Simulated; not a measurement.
**Relaxing BaC$_{2}$**

Theory: DFT PBE, scalar-relativistic, plane waves, PAW. Settings: 420 eV cutoff, 18×18×10 k-mesh, Gaussian smearing of 0.10 eV, no spin polarisation.

What was changed in BaSi2: Si → C on all its sites, cell and atoms relaxed.

Command:

```bash
dft run input.yaml --threads 1 --pin off --max-ram 2560MiB --backend cpu --events-out ev --progress --plain --runs-dir out
```

Input:

```yaml
crystal:
  lattice:
    - [3.0359631072, 0.0, 0.0]
    - [-1.5179815536, 2.6292211758, 0.0]
    - [0.0, 0.0, 4.7304001002]
  atoms:
    - { symbol: Ba, position: [0.0, 0.0, 0.0] }
    - { symbol: C, position: [0.3333333333, 0.6666666667, 0.4984578246] }
    - { symbol: C, position: [0.6666666667, 0.3333333333, 0.5015421754] }
basis:
  ecutwfc: 420
kpoints:
  mp_grid: { grid: [18, 18, 10] }
hamiltonian:
  xc: pbe
scf:
  occupations: { method: gaussian, width: 0.1 }
output:
  forces: true
  stress: true
  eigenvalues: true
relax:
  adjacent_minimum: "off"
  f_tol: 0.01
  max_steps: 60
  cell: { stress_tol: 0.1 }
```

F is the free energy. Steps run on the plane waves of an earlier cell, but the last one, and at times one on the way, on a freshly chosen basis, so a repeated geometry can differ a little in energy.

Steps:

```tsv
step	F − F(1) (eV)	largest force component (eV/Å)	V (Å³/atom)	P (GPa)
1	0.0000	0.010	12.586	-2.51
2	-0.0131	0.007	12.480	-1.48
3	-0.0136	0.008	12.205	2.10
4	-0.0157	0.006	12.381	-0.22
5	-0.0159	0.000	12.365	-0.01
6	-0.0149	0.000	12.365	-0.04
```

Relaxed structure:

```
CELL_PARAMETERS angstrom
2.99603 0.00000 0.00000
-1.49801 2.59463 0.00000
0.00000 0.00000 4.77190
ATOMIC_POSITIONS crystal
Ba 0.00000 0.00000 0.00000
C 0.33333 0.66667 0.49989
C 0.66667 0.33333 0.50011
```

Symmetry: P6/mmm, No. 191, hexagonal system. The conventional cell has a = 2.996 Å, b = 2.996 Å, c = 4.772 Å, α = 90.00°, β = 90.00°, γ = 120.00°. Ba (site symmetry 6/mmm) has 12 C at 2.95 Å and 6 Ba at 3.00 Å as nearest neighbours. Around C (site symmetry -6m2) lie 3 C at 1.73 Å.

The run converged. Time: 63 s on 1 thread of Arm Neoverse V2 (shared host), peak memory 0.45 GiB.